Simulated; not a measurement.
Runs of the program on RbCl. The structure is cubic, space group Pm-3m (No. 221). Conventional cell: a = 3.936 Å, b = 3.936 Å, c = 3.936 Å, α = 90.00°, β = 90.00°, γ = 90.00°. Rb (site symmetry m-3m) is surrounded by 8 Cl at 3.41 Å. Around Cl (site symmetry m-3m) lie 8 Rb at 3.41 Å. Measurements of this composition are mostly on another form, of space group No. 225.

| level | cutoff (eV) | gap on the mesh (eV) | pressure (GPa) |
| --- | --- | --- | --- |
| BLYP | 420 | (a) | 2.1 |
| RPBE | 420 | 5.32 | (b) |
| PBEsol | 420 | 4.79 | -0.7 |
| r2SCAN | 500 | 5.77 | -0.1 |
| revPBE | 420 | 5.26 | (c) |
| LDA | 420 | 4.55 | -2.3 |

Alike in all rows: task band structure; potentials or basis built-in PAW; no spin polarisation; cell as given; k mesh 7 × 7 × 7; smearing fermi-dirac 0.05 eV.

Task: Estimate the missing entries.

Result: (a) 5.02; (b) 2.8; (c) 2.4.

Caveats: the PAW data sets come from PBE, with cores solved anew for the run's functional, which leaves a small shift of forces and pressure.

A k mesh can miss the band edges, and the runs leave out spin-orbit coupling on Rb.

Runs at the PBE level aren't shown here.

Wall-clock times with 2 atoms in the input: LDA band structure, 1.3 s; revPBE band structure, 1.3 s; PBEsol band structure, 1.3 s; RPBE band structure, 1.4 s; BLYP band structure, 1.6 s; r2SCAN band structure, 2.8 s. They ran on 2 threads of Arm Neoverse V2. This isn't a like-for-like benchmark. The hosts were shared with other jobs. The program was a development build.
